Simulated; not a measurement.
MgCo2O4:

```
Co Mg O
1.0
     5.39392   -1.51546    0.00000
     5.39392    1.51546    0.00000
    -2.04614    0.00000    4.52180
Co Mg O
2 1 4
Direct
  0.21587 0.21587 0.21204
  0.78413 0.78413 0.78796
  0.50000 0.50000 0.50000
  0.13577 0.13577 0.47872
  0.63655 0.63655 0.93947
  0.36345 0.36345 0.06053
  0.86423 0.86423 0.52128
```

The cell comes from a database or a generator and needn't be the stable form of this composition.

- Program: an electronic-structure code
- Task: single point
- Functional: PBE
- Potentials or basis: built-in PAW
- Cutoff: 420 eV (not typed: the program's choice for these potentials)
- k mesh: 9 × 9 × 6
- Occupations: fermi-dirac, width 0.05 eV
- Spin: collinear spin, ferromagnetic start
- Starting moments: [2.0, 2.0, 0.0, 0.0, 0.0, 0.0, 0.0] μB

On this cell: pressure -14.1 GPa; largest force 2.309 eV/Å; net moment 0.00 μB per cell; site moments not listed; band gap on the k mesh 0.40 eV, indirect (least direct gap 0.47 eV).

The same run follows on a disturbed copy (atoms moved at random, drawn with an rms of 0.05 Å):

```
Co Mg O
1.0
     5.39392   -1.51546    0.00000
     5.39392    1.51546    0.00000
    -2.04614    0.00000    4.52180
Co Mg O
2 1 4
Cartesian
  1.8089 -0.0556 0.9672
  6.8486 0.0012 3.5932
  4.3633 0.0264 2.2501
  0.4733 -0.0040 2.1227
  4.9257 0.0174 4.2336
  3.7986 -0.0185 0.2803
  8.2655 -0.0148 2.3644
```

Problem. What does the disturbed cell give?

Solution. The energy moves by +34.8 meV/atom; pressure -3.4 GPa; largest force 1.633 eV/Å; net moment 5.78 μB per cell; site moments Co +2.43, +1.84; Mg +0.01; O +0.24, +0.26, +0.20, +0.19 μB; band gap on the k mesh none (metal or under the smearing width).

Forces on the atoms (eV/Å):
```
Co   1.253  0.395 -0.969
Co  -0.279 -0.094  0.432
Mg  -0.173 -0.150  0.152
O   -0.597  0.143  0.914
O    0.687 -0.447  0.175
O   -0.301  0.109 -1.095
O   -0.590  0.045  0.392
```

Stress tensor (GPa, compression positive):
```
-3.28  0.12 -1.28
 0.12 -3.81  0.73
-1.28  0.73 -3.09
```

Caveats: odd divisions of the mesh miss points on the zone boundary, where band edges often lie, so the gap on the mesh can be too wide (some runs); forces of over 1 eV/Å show positions far from the minimum, so gaps and moduli don't describe the material at rest (some runs); the starting moments weren't kept (some runs); semilocal functionals often make such compounds metallic where correlation or magnetic order opens a gap, which also shifts bond lengths (some runs).

Timing: of two timed runs behind this (PBE single point; inputs of 7 atoms), the shorter needed 59 s of wall time and the longer 3.3 min, on 4 threads of Intel Xeon Platinum 8488C (Sapphire Rapids). Launch command: `dft run input.yaml --threads 4 --pin off --max-ram 10240MiB --backend cpu --events-out ev --progress --plain --runs-dir out`. The hosts were shared, so the times are rough. The program was a development build.
